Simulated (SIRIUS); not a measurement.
# Au (Fm-3m) in SIRIUS: further runs, part 3 of 3

SIRIUS 7.12.0.

## 8. Equation of state, PBE, 17.87 Å³/atom (volume scaled by 1.06)

sirius.json reads:

```json
{
  "control": {
    "processing_unit": "cpu",
    "std_evp_solver_name": "lapack",
    "gen_evp_solver_name": "lapack",
    "verbosity": 2,
    "print_forces": false,
    "ortho_rf": true,
    "use_second_variation": true,
    "rmt_max": 3.0,
    "num_bands_to_print": 24,
    "save_wf": true
  },
  "parameters": {
    "electronic_structure_method": "full_potential_lapwlo",
    "xc_functionals": ["XC_GGA_X_PBE", "XC_GGA_C_PBE"],
    "core_relativity": "dirac",
    "valence_relativity": "iora",
    "num_fv_states": 25,
    "smearing": "fermi_dirac",
    "smearing_width": 0.0018374661,
    "pw_cutoff": 20,
    "gk_cutoff": 3.51,
    "lmax_apw": 11,
    "lmax_rho": 8,
    "lmax_pot": 8,
    "num_mag_dims": 0,
    "auto_rmt": 0,
    "ngridk": [11, 11, 11],
    "shiftk": [0, 0, 0],
    "num_dft_iter": 80,
    "energy_tol": 1e-07,
    "density_tol": 1e-05,
    "use_symmetry": true
  },
  "settings": {"tol_ne": 1e-10},
  "iterative_solver": {"type": "exact"},
  "mixer": {"type": "anderson", "beta": 0.5, "max_history": 8},
  "unit_cell": {
    "lattice_vectors": [[0.0, 3.9210155896, 3.9210155896], [3.9210155896, 0.0, 3.9210155896], [3.9210155896, 3.9210155896, 0.0]],
    "atom_types": ["Au"],
    "atom_files": {"Au": "Au.json"},
    "atoms": {"Au": [[0.0, 0.0, 0.0]]}
  }
}
```

Au.json reads:

```json
{
  "name": "gold",
  "symbol": "Au",
  "number": 79,
  "mass": 196.966569,
  "rmin": 1e-06,
  "rmt": 2.62,
  "nrmt": 800,
  "rinf": 13.44,
  "core": "1s2s2p3s3p3d4s4p4d",
  "valence": [
    {"basis": [{"enu": 0.1, "dme": 0, "n": 0, "auto": 0}, {"enu": 0.1, "dme": 1, "n": 0, "auto": 0}]},
    {"l": 0, "n": 1, "basis": [{"enu": 0.2, "dme": 0, "n": 0, "auto": 0}]},
    {"l": 1, "n": 2, "basis": [{"enu": 0.2, "dme": 0, "n": 0, "auto": 0}]},
    {"l": 2, "n": 3, "basis": [{"enu": 0.2, "dme": 0, "n": 0, "auto": 0}]},
    {"l": 3, "n": 4, "basis": [{"enu": 0.2, "dme": 0, "n": 0, "auto": 0}]},
    {"l": 4, "n": 5, "basis": [{"enu": 0.2, "dme": 0, "n": 0, "auto": 0}]}
  ],
  "lo": [
    {"l": 0, "basis": [{"enu": 0.2, "dme": 0, "n": 0, "auto": 0}, {"enu": 0.2, "dme": 1, "n": 0, "auto": 0}]},
    {
      "l": 0,
      "basis": [{"enu": -3.5544, "dme": 0, "n": 5, "auto": 1}, {"enu": -3.5544, "dme": 1, "n": 5, "auto": 1}]
    },
    {"l": 0, "basis": [{"enu": -3.5544, "dme": 1, "n": 5, "auto": 1}, {"enu": 0.2, "dme": 0, "n": 0, "auto": 0}]},
    {"l": 0, "basis": [{"enu": 0.2, "dme": 0, "n": 0, "auto": 0}, {"enu": 2.5309, "dme": 0, "n": 0, "auto": 0}]},
    {"l": 1, "basis": [{"enu": 0.2, "dme": 0, "n": 0, "auto": 0}, {"enu": 0.2, "dme": 1, "n": 0, "auto": 0}]},
    {
      "l": 1,
      "basis": [{"enu": -1.7779, "dme": 0, "n": 5, "auto": 1}, {"enu": -1.7779, "dme": 1, "n": 5, "auto": 1}]
    },
    {"l": 1, "basis": [{"enu": -1.7779, "dme": 1, "n": 5, "auto": 1}, {"enu": 0.2, "dme": 0, "n": 0, "auto": 0}]},
    {"l": 1, "basis": [{"enu": 0.2, "dme": 0, "n": 0, "auto": 0}, {"enu": 2.8805, "dme": 0, "n": 0, "auto": 0}]},
    {"l": 2, "basis": [{"enu": 0.2, "dme": 0, "n": 0, "auto": 0}, {"enu": 0.2, "dme": 1, "n": 0, "auto": 0}]},
    {"l": 2, "basis": [{"enu": 0.2, "dme": 1, "n": 0, "auto": 0}, {"enu": 0.2, "dme": 2, "n": 0, "auto": 0}]},
    {"l": 2, "basis": [{"enu": 0.2, "dme": 0, "n": 0, "auto": 0}, {"enu": 2.4726, "dme": 0, "n": 0, "auto": 0}]},
    {"l": 3, "basis": [{"enu": 0.2, "dme": 0, "n": 0, "auto": 0}, {"enu": 0.2, "dme": 1, "n": 0, "auto": 0}]},
    {
      "l": 3,
      "basis": [{"enu": -2.5891, "dme": 0, "n": 4, "auto": 1}, {"enu": -2.5891, "dme": 1, "n": 4, "auto": 1}]
    },
    {"l": 3, "basis": [{"enu": -2.5891, "dme": 1, "n": 4, "auto": 1}, {"enu": 0.2, "dme": 0, "n": 0, "auto": 0}]},
    {"l": 3, "basis": [{"enu": 0.2, "dme": 0, "n": 0, "auto": 0}, {"enu": 3.5798, "dme": 0, "n": 0, "auto": 0}]},
    {"l": 4, "basis": [{"enu": 0.2, "dme": 0, "n": 0, "auto": 0}, {"enu": 0.2, "dme": 1, "n": 0, "auto": 0}]},
    {"l": 4, "basis": [{"enu": 0.2, "dme": 0, "n": 0, "auto": 0}, {"enu": 2.997, "dme": 0, "n": 0, "auto": 0}]}
  ],
  "free_atom": [... radial grid and density of the free atom, the start of the SCF ...]
}
```

sirius_start.json reads:

```json
{
  "control": {
    "processing_unit": "cpu",
    "std_evp_solver_name": "lapack",
    "gen_evp_solver_name": "lapack",
    "verbosity": 1,
    "print_forces": false,
    "ortho_rf": true,
    "use_second_variation": true,
    "rmt_max": 3.0,
    "num_bands_to_print": 24,
    "save_wf": false
  },
  "parameters": {
    "electronic_structure_method": "full_potential_lapwlo",
    "xc_functionals": ["XC_LDA_X", "XC_LDA_C_PW"],
    "core_relativity": "dirac",
    "valence_relativity": "iora",
    "num_fv_states": 25,
    "smearing": "fermi_dirac",
    "smearing_width": 0.0055123983,
    "pw_cutoff": 20,
    "gk_cutoff": 2.81,
    "lmax_apw": 11,
    "lmax_rho": 8,
    "lmax_pot": 8,
    "num_mag_dims": 0,
    "auto_rmt": 0,
    "ngridk": [4, 4, 4],
    "shiftk": [0, 0, 0],
    "num_dft_iter": 30,
    "energy_tol": 0.01,
    "density_tol": 0.05,
    "use_symmetry": true
  },
  "settings": {"tol_ne": 1e-10},
  "iterative_solver": {"type": "exact"},
  "mixer": {"type": "anderson", "beta": 0.5, "max_history": 8},
  "unit_cell": {
    "lattice_vectors": [[0.0, 3.9210155896, 3.9210155896], [3.9210155896, 0.0, 3.9210155896], [3.9210155896, 3.9210155896, 0.0]],
    "atom_types": ["Au"],
    "atom_files": {"Au": "Au.json"},
    "atoms": {"Au": [[0.0, 0.0, 0.0]]}
  }
}
```

Command:

```sh
OMP_NUM_THREADS=1 sirius.scf --input=sirius_start.json --output=start.json
OMP_NUM_THREADS=1 sirius.scf --input=sirius.json --output=output.json --task=1
```

Run time: 58 s. Hardware: 1 thread of Arm Neoverse N1, shared host; peak memory 0.34 GiB.

Results (log left out):

* Free energy: -518320.2511 eV
* Band gap on the k mesh: none (metal or under the smearing width)
* All electrons inside the program's atomic spheres: Au 77.75 (radii Au 2.62 bohr)

## 9. Equation of state, PBE

Potentials or basis: all-electron FP-LAPW, apw+lo standard.

This step only gathers the single runs of the series.

Results:

| Property | Result |
| --- | --- |
| Equilibrium volume | 17.92 Å³/atom (rough: see the caveat) |
| Bulk modulus | 149 GPa (rough) |

Energy against volume, from the lowest point:
```
volume (Å³/atom)  energy (meV/atom)
          15.843             144.18
          16.181              96.86
          16.518              60.29
          16.855              33.38
          17.192              14.99
          17.529               4.01
          17.866               0.00
```

Caveat: the minimum lies near or beyond the end of the volumes run. The run has no spin-orbit coupling, so splittings on Au are missing.
